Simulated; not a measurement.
SrZrO₃: how the free axis answers a strain

SrZrO₃, Pm-3m, a = 4.147 Å. The structure is a Materials Project entry; whether it is the stable form wasn't checked. The program: r2SCAN, PAW, 500 eV, Γ-centred 6×6×6 mesh on 5 atoms, Gaussian smearing 0.02 eV; no spin polarisation. Series: uniaxial strain along c, with a, b and atoms relaxed; x is the strain in per cent. y is the change of a in per cent of 4.147 Å.

| x (%) | y (%) |
| --- | --- |
| -4.5 | ? |
| -3.0 | 0.59 |
| -1.5 | 0.29 |
| 0.0 | 0.00 |
| 1.5 | -0.27 |
| 3.0 | -0.53 |
| 4.5 | -0.78 |

Task: Fit y = c1 x + c2 x² to the other rows, say what c1 measures, and predict the missing y.

Result: Least squares on the rows shown. y = −0.1871 x + 0.003156 x². So −c1 = 0.187 is Poisson's ratio for this pair of axes. At x = -4.5 the fit asked for gives 0.91 %. The run gave 0.89 %, so the fit is 0.02 % too high, a small miss on the scale of the series.

Symmetry holds off the tilts and polar distortions that many cubic perovskites undergo.

Cost: 14 of the runs behind this (inputs of 5 atoms) needed 3.3 to 44 s of wall time each (median 26 s), on one thread of Intel Xeon 6975P-C (Granite Rapids) or Intel Xeon Platinum 8259CL (Skylake/Cascade Lake). The hosts were shared with other jobs. The program was a development build.
